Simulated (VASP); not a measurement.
Crystal: BaSi.

```
Ba Si
1.0
     2.51400   -5.96450    0.00000
     2.51400    5.96450    0.00000
     0.00000    0.00000    4.13100
Ba Si
2 2
Direct
  0.86000 0.14000 0.25000
  0.14000 0.86000 0.75000
  0.56200 0.43800 0.25000
  0.43800 0.56200 0.75000
```

| Item | Value |
| --- | --- |
| Program | VASP 6.6.1 |
| Task | relaxation of cell and atoms |
| Functional | PBE |
| Dispersion | D3(BJ) |
| Potentials or basis | VASP PAW PBE potentials, release 64 (Ba_sv, Si) |
| Cutoff | 600 eV |
| k mesh | 8 × 8 × 10 |
| Occupations | methfessel-paxton, width 0.1 eV |
| Spin | no spin polarisation |

At the start: pressure -0.6 GPa; volume 30.97 Å³/atom.

Q: Where does the relaxation end?

A: Over 10 steps the energy falls by 7.3 meV/atom and the volume is 30.51 Å³/atom (-1.5 %); space group Cmcm (No. 63, to 0.05 Å).

Step by step:
```tsv
step	energy change (eV)	largest force (eV/Å)	pressure (GPa)	volume (Å³)
1	0.0000	0.4845	-0.59	123.89
2	-0.0208	0.2049	0.11	121.86
3	-0.0224	0.1122	0.38	121.16
4	-0.0262	0.0682	0.04	122.16
5	-0.0265	0.0512	-0.09	122.56
6	-0.0279	0.0378	-0.08	122.45
7	-0.0290	0.0105	-0.04	122.22
8	-0.0290	0.0104	0.03	121.99
9	-0.0290	0.0105	0.02	122.02
10	-0.0290	0.0039	0.00	122.05
```

Final structure:
```
Ba Si
1.0
     2.49391   -5.98265    0.00000
     2.49391    5.98265    0.00000
     0.00000    0.00000    4.09018
Ba Si
2 2
Direct
  0.85766 0.14234 0.25000
  0.14234 0.85766 0.75000
  0.55787 0.44213 0.25000
  0.44213 0.55787 0.75000
```

Caveat: pairwise dispersion overbinds metals, which lowers pressure and volume.

The PBE+D3(BJ) cell relaxation behind this (4 atoms in its input) took 12 min on 2 MPI ranks of Intel Xeon Platinum 8488C (Sapphire Rapids). The command was `mpirun -np 2 vasp_std > vasp.out`. The host was shared with other jobs.
